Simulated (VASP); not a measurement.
**LaC2: relaxation of cell and atoms with PBEsol+D3(BJ)**

LaC2:

```
CELL_PARAMETERS angstrom
-1.96700 1.96700 3.28600
1.96700 -1.96700 3.28600
1.96700 1.96700 -3.28600
ATOMIC_POSITIONS crystal
La 0.00000 0.00000 0.00000
C 0.40300 0.40300 0.00000
C 0.59700 0.59700 0.00000
```

- Program: VASP 6.6.1
- Task: relaxation of cell and atoms
- Functional: PBEsol
- Dispersion: D3(BJ)
- Potentials or basis: VASP PAW PBE potentials, release 64 (La, C)
- Cutoff: 520 eV
- k mesh: 16 × 16 × 16
- Occupations: gaussian, width 0.1 eV
- Spin: no spin polarisation
- Further INCAR settings: ALGO = Normal; EDIFF = 1e-07; IBRION = 2; EDIFFG = -0.002; NSW = 80; ISIF = 3

The relaxed volume is 16.05 Å³/atom. The relaxed cell is a = 4.238 Å, b = 4.238 Å, c = 4.238 Å, α = 125.96°, β = 125.96°, γ = 79.96°. The space group after relaxing (to 0.05 Å) is I4/mmm (No. 139). The energy gained by relaxing is 20.4 meV/atom. The ionic steps are 17. The pressure after relaxing is 0.0 GPa, the band gap on the k mesh is none (metal or under the smearing width) and the dispersion energy per atom is -0.255 eV.

Step by step:
| step | energy change (eV) | largest force (eV/Å) | pressure (GPa) | volume (Å³) |
| --- | --- | --- | --- | --- |
| 1 | 0.0000 | 1.4468 | -3.42 | 50.86 |
| 2 | 0.2653 | 4.8751 | -6.81 | 48.23 |
| 3 | -0.0305 | 0.4910 | -4.82 | 50.26 |
| 4 | -0.0261 | 0.1877 | 5.68 | 46.14 |
| 5 | -0.0605 | 0.1443 | -0.15 | 48.21 |
| 6 | -0.0605 | 0.1377 | -0.05 | 48.17 |
| 7 | -0.0604 | 0.3285 | 0.30 | 48.20 |
| 8 | -0.0610 | 0.0853 | 0.12 | 48.18 |
| 9 | -0.0610 | 0.0785 | -0.39 | 48.24 |
| 10 | -0.0613 | 0.0021 | -0.14 | 48.21 |
| 11 | -0.0613 | 0.0056 | -0.05 | 48.17 |
| 12 | -0.0613 | 0.0076 | 0.00 | 48.14 |
| 13 | -0.0613 | 0.0152 | -0.03 | 48.14 |
| 14 | -0.0613 | 0.0002 | 0.00 | 48.14 |
| 15 | -0.0613 | 0.0007 | -0.01 | 48.14 |
| 16 | -0.0613 | 0.0001 | -0.01 | 48.14 |
| 17 | -0.0613 | 0.0004 | 0.00 | 48.14 |

Final structure:
```yaml
crystal:
  lattice:
    - [-1.92516, 1.92516, 3.24721]
    - [1.92516, -1.92516, 3.24721]
    - [1.92516, 1.92516, -3.24721]
  atoms:
    - { symbol: La, position: [0.00000, 0.00000, 0.00000] }
    - { symbol: C, position: [0.40028, 0.40028, 0.00000] }
    - { symbol: C, position: [0.59972, 0.59972, 0.00000] }
```

Levels at points of the mesh, in eV from the Fermi level:
| k point | band 8 | band 9 | band 10 | band 11 | band 12 | band 13 |
| --- | --- | --- | --- | --- | --- | --- |
| (0.00, 0.00, 0.00) | -3.08 | -3.08 | -0.12 | -0.12 | 0.55 | 2.25 |
| (0.50, 0.00, 0.00) | -4.61 | -2.08 | 1.18 | 1.71 | 2.44 | 2.93 |
| (0.50, 0.50, 0.00) | -3.34 | -2.87 | -2.41 | 2.54 | 2.66 | 2.71 |
| (0.50, 0.50, 0.50) | -3.24 | -2.55 | -0.75 | 2.73 | 2.78 | 2.80 |

Run time: 17 min on 1 thread of Intel(R) Xeon(R) Platinum 8488C (Sapphire Rapids), with other jobs on the host, peak memory 0.46 GiB.

Caveat: the PAW data sets were made with another functional, which shifts forces and pressure a little; pairwise dispersion overbinds metals, which lowers pressure and volume. The run has no spin-orbit coupling, so splittings on La are missing.
